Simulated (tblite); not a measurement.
SrAlSiH: GFN1-xTB, run from Python

These are simulated results from tblite 0.8.0, not measurements. The cell began as a database structure and was relaxed with r2SCAN in plane waves (unnamed code). It may be hypothetical. All runs are without spin polarisation.

Space group P3m1 (No. 156), trigonal; conventional cell a = 4.219 Å, c = 4.967 Å, 19.14 Å³ an atom. Sr is surrounded by 3 H at 2.50 Å and 6 Si at 3.30–3.67 Å; Al is surrounded by 1 H at 1.74 Å and 3 Si at 2.48 Å; Si is surrounded by 3 Al at 2.48 Å and 6 Sr at 3.30–3.67 Å; H is surrounded by 1 Al at 1.74 Å and 3 Sr at 2.50 Å.

tblite solves periodic systems at the zone centre alone, so the script builds a cluster of 3×3×2 conventional cells (72 atoms), which folds in a coarse mesh of k points.

Input script:

```python
import json
from ase import Atoms
from ase.build import make_supercell
from ase.units import Bohr, GPa, Hartree
from tblite.interface import Calculator

atoms = Atoms(['Sr', 'Al', 'Si', 'H'],
              cell=[[4.218688, -0.0, 0.0], [-2.109344, 3.653491, -0.0], [0.0, -0.0, 4.966827]],
              scaled_positions=[[-0.0, -0.0, 0.000414], [0.666667, 0.333333, 0.45946], [0.333333, 0.666667, 0.553107], [0.666667, 0.333333, 0.110019]],
              pbc=True)
cluster = make_supercell(atoms, [[3, 0, 0], [0, 3, 0], [0, 0, 2]])
calc = Calculator('GFN1-xTB', cluster.numbers, cluster.positions / Bohr, lattice=cluster.cell[:] / Bohr, periodic=cluster.pbc)
calc.set('temperature', 0.02 / Hartree)
calc.set('max-iter', 150)
res = calc.singlepoint()
levels = res.get('orbital-energies') * Hartree
nv = round(res.get('orbital-occupations').sum() / 2)
cells = len(cluster) // len(atoms)
out = {'energy_per_cell': res.get('energy') * Hartree / cells, 'homo': levels[nv - 1], 'lumo': levels[nv],
       'stress': (-res.get('virial') * Hartree / cluster.get_volume() / GPa).tolist(), 'charges': res.get('charges')[:len(atoms)].tolist(), 'electrons': 2 * nv / cells}
json.dump(out, open('results.json', 'w'))
for key, value in out.items():
    print(key, value)
```

Command: `python run.py`. It took 48 s on 1 thread of AMD EPYC 7B13 (Zen 3), on a shared host, peak memory 0.13 GiB.

Output:

```
------------------------------------------------------------
  cycle        total energy    energy error   density error
------------------------------------------------------------
      1      3.618497385084   3.7163582E+00   7.5735381E-01
      2      49511.36245875   4.9507744E+04   4.8953063E+00
      3      21777.39042536  -2.7733972E+04   3.1492616E+00
      4      9623.554518645  -1.2153836E+04   1.9823097E+00
      5      25210.42999164   1.5586875E+04   3.3001450E+00
      6      6484.407945440  -1.8726022E+04   1.6102485E+00
      7      4176.787710186  -2.3076202E+03   1.2812480E+00
      8      2514.867074170  -1.6619206E+03   9.9432987E-01
      9      1391.711036170  -1.1231560E+03   7.5540250E-01
     10      1393.535902449   1.8248663E+00   7.5775606E-01
     11      1259.047041767  -1.3448886E+02   7.2424536E-01
     12      1485.096815523   2.2604977E+02   7.7802064E-01
     13      237.9824199804  -1.2471144E+03   3.9807522E-01
     14     -50.81144100153  -2.8879386E+02   2.9560983E-01
     15     -48.24829983370   2.5631412E+00   3.0037083E-01
     16     -55.87015426499  -7.6218544E+00   2.9361698E-01
     17      38.60840908459   9.4478563E+01   3.6598871E-01
     18      86.74779366588   4.8139385E+01   4.0176697E-01
     19     -42.51113528550  -1.2925893E+02   3.2883618E-01
     20      50.32083931700   9.2831975E+01   3.9168930E-01
     21     -64.37405415353  -1.1469489E+02   3.2852503E-01
     22     -57.71541793947   6.6586362E+00   3.3288732E-01
     23      13.66904486769   7.1384463E+01   3.5697768E-01
     24     -39.43141646797  -5.3100461E+01   3.3184165E-01
     25     -67.33045649804  -2.7899040E+01   3.2590225E-01
     26     -68.81114577977  -1.4806893E+00   3.2376831E-01
     27     -68.16836564709   6.4278013E-01   3.2271363E-01
     28     -73.50041103405  -5.3320454E+00   3.3273672E-01
     29     -64.20261707200   9.2977940E+00   3.2850368E-01
     30     -76.86690742664  -1.2664290E+01   3.1158861E-01
     31     -75.42975807250   1.4371494E+00   3.0912821E-01
     32     -71.93143715477   3.4983209E+00   3.1974211E-01
     33     -67.84790933892   4.0835278E+00   3.0484502E-01
     34     -34.69794664631   3.3149963E+01   2.6658199E-01
     35     -76.28883839218  -4.1590892E+01   2.4224522E-01
     36     -76.27317109311   1.5667299E-02   2.4264704E-01
     37     -60.43117235645   1.5841999E+01   2.3918203E-01
     38     -63.96978662568  -3.5386143E+00   2.3820403E-01
     39     -20.13320265660   4.3836584E+01   2.6045148E-01
     40     -26.02896973767  -5.8957671E+00   2.5702338E-01
     41     -23.80967970872   2.2192900E+00   2.5859878E-01
     42     -15.65152108110   8.1581586E+00   2.6044133E-01
     43      15.16517520044   3.0816696E+01   2.7963364E-01
     44      59.50166730983   4.4336492E+01   3.0536689E-01
     45      51.13141861663  -8.3702487E+00   3.0079661E-01
     46     0.4756539958631  -5.0655765E+01   2.7110365E-01
     47     -15.28974450092  -1.5765398E+01   2.6195674E-01
     48      7.410707730495   2.2700452E+01   2.7622172E-01
     49      10.75384213787   3.3431344E+00   2.7827496E-01
     50      24.47000386345   1.3716162E+01   2.8727385E-01
[... 5 lines left out ...]
     56      14.23628479711   7.2343941E-01   2.8141115E-01
     57      50.28612216899   3.6049837E+01   3.0190961E-01
     58      65.20081962071   1.4914697E+01   3.1042191E-01
     59      73.90777083956   8.7069512E+00   3.1592321E-01
     60      78.28492465492   4.3771538E+00   3.1752900E-01
     61      78.50305473889   2.1813008E-01   3.1766392E-01
     62      73.13184644869  -5.3712083E+00   3.1460272E-01
     63      86.77083183914   1.3638985E+01   3.2250759E-01
     64      78.50010194313  -8.2707299E+00   3.1861538E-01
     65      90.39594836396   1.1895846E+01   3.2571405E-01
     66      85.17370248618  -5.2222459E+00   3.2291524E-01
     67      80.66019225474  -4.5135102E+00   3.2279767E-01
     68      104.4075327236   2.3747340E+01   3.3506021E-01
     69      109.4478446048   5.0403119E+00   3.3855710E-01
     70      103.8667634308  -5.5810812E+00   3.3558366E-01
     71      109.1404370122   5.2736736E+00   3.3861277E-01
     72      106.7755468294  -2.3648902E+00   3.3720272E-01
     73      103.9433167026  -2.8322301E+00   3.3604486E-01
     74      104.0800891276   1.3677243E-01   3.3609903E-01
     75      99.00264330305  -5.0774458E+00   3.3363100E-01
     76      93.52348796588  -5.4791553E+00   3.2999285E-01
     77      114.1765129870   2.0653025E+01   3.4448627E-01
     78      107.7032580139  -6.4732550E+00   3.4142939E-01
     79      120.7232621043   1.3020004E+01   3.4950002E-01
     80      123.9363042898   3.2130422E+00   3.5110324E-01
     81      126.0176368635   2.0813326E+00   3.5255035E-01
     82      133.8314374502   7.8138006E+00   3.5743297E-01
     83      134.4122668776   5.8082943E-01   3.5761848E-01
     84      95.78242543133  -3.8629841E+01   3.3796161E-01
     85      111.5180139036   1.5735588E+01   3.4515968E-01
     86      120.5735747104   9.0555608E+00   3.4978507E-01
     87      105.5978037831  -1.4975771E+01   3.4086299E-01
     88      114.8171692676   9.2193655E+00   3.4488178E-01
     89      111.6064356908  -3.2107336E+00   3.4172028E-01
     90      111.5261764889  -8.0259202E-02   3.4169897E-01
     91      103.9962377822  -7.5299387E+00   3.3655900E-01
     92      103.6618807956  -3.3435699E-01   3.3628848E-01
     93      76.73220826507  -2.6929673E+01   3.2131120E-01
     94      77.54280867770   8.1060041E-01   3.2181151E-01
     95      82.54977125846   5.0069626E+00   3.2483882E-01
     96      88.66947045990   6.1196992E+00   3.2933091E-01
     97      97.11899133808   8.4495209E+00   3.3398856E-01
     98      26.12221727618  -7.0996774E+01   2.9115543E-01
     99      2.284232143581  -2.3837985E+01   2.7483094E-01
    100      10.23845365766   7.9542215E+00   2.7538229E-01
    101      17.99739006009   7.7589364E+00   2.8325053E-01
    102      24.71654061415   6.7191506E+00   2.8703054E-01
    103      24.98259473170   2.6605412E-01   2.8764501E-01
    104      24.47286771486  -5.0972702E-01   2.8615467E-01
    105      22.66422051788  -1.8086472E+00   2.8456704E-01
    106      22.97586279449   3.1164228E-01   2.8456764E-01
    107      9.156590972926  -1.3819272E+01   2.9987944E-01
    108      3.567644846555  -5.5889461E+00   2.9575524E-01
    109     -6.129338749817  -9.6969836E+00   2.9481709E-01
    110      3.943557420037   1.0072896E+01   2.8860186E-01
    111     -7.234731329393  -1.1178289E+01   2.7926275E-01
    112     -8.282947561278  -1.0482162E+00   2.7577224E-01
    113    -0.9803088322493   7.3026387E+00   2.7986558E-01
    114      2.973150956616   3.9534598E+00   2.8570229E-01
    115      2.498594096118  -4.7455686E-01   2.9767274E-01
    116      3.561450300157   1.0628562E+00   2.9827290E-01
    117      2.841688210083  -7.1976209E-01   2.9901885E-01
    118      3.763257261805   9.2156905E-01   2.9784048E-01
    119      2.852036516590  -9.1122075E-01   2.9482211E-01
    120      15.78056046951   1.2928524E+01   3.0474466E-01
    121     -12.83479869035  -2.8615359E+01   2.8020438E-01
    122     -13.13912636686  -3.0432768E-01   2.7887514E-01
    123     -13.20350630132  -6.4379934E-02   2.7795209E-01
    124     -15.06294440584  -1.8594381E+00   2.8121418E-01
    125      3.752074412461   1.8815019E+01   2.8973032E-01
    126     -4.156113703500  -7.9081881E+00   3.0401470E-01
    127     -14.82349866638  -1.0667385E+01   2.8203760E-01
    128     -16.52425861479  -1.7007599E+00   2.8110020E-01
    129     -23.79082653899  -7.2665679E+00   2.7178614E-01
    130     -22.64001397935   1.1508126E+00   2.7466581E-01
    131     -22.41802186588   2.2199211E-01   2.7493311E-01
    132     -26.66476323057  -4.2467414E+00   2.6676410E-01
    133     -28.30553067829  -1.6407674E+00   2.6649141E-01
    134     -33.11955700818  -4.8140263E+00   2.4585759E-01
    135     -54.61330887760  -2.1493752E+01   1.9158220E-01
    136     -64.25182318733  -9.6385143E+00   1.5802286E-01
    137     -61.62937064997   2.6224525E+00   1.5568177E-01
    138     -60.76384325126   8.6552740E-01   1.5754380E-01
    139     -60.69103962811   7.2803623E-02   1.5792317E-01
    140     -62.92606020883  -2.2350206E+00   1.5162436E-01
    141     -72.53300606704  -9.6069459E+00   1.1940363E-01
    142     -75.00711799521  -2.4741119E+00   9.8846305E-02
    143     -74.33900585975   6.6811214E-01   8.6325580E-02
    144     -75.03912627953  -7.0012042E-01   6.7915373E-02
    145     -75.69831465787  -6.5918838E-01   5.8109773E-02
    146     -74.98018292786   7.1813173E-01   5.3741233E-02
    147     -74.27492816009   7.0525477E-01   4.9752800E-02
    148     -72.77551480719   1.4994134E+00   4.9388133E-02
    149     -74.56129125539  -1.7857764E+00   3.8591495E-02
    150     -74.46851123665   9.2780019E-02   3.5483697E-02
------------------------------------------------------------

 total:                                  46.991 sec
tblite.exceptions.TBLiteRuntimeError: SCF not converged in 150 cycles
```

The self-consistent cycle didn't converge within its limit, so this run gives no property of the crystal.

xTB was fitted mostly to molecules, and a small cluster samples few k points, so gaps, pressures and kinks along a curve can be far from a solid's.
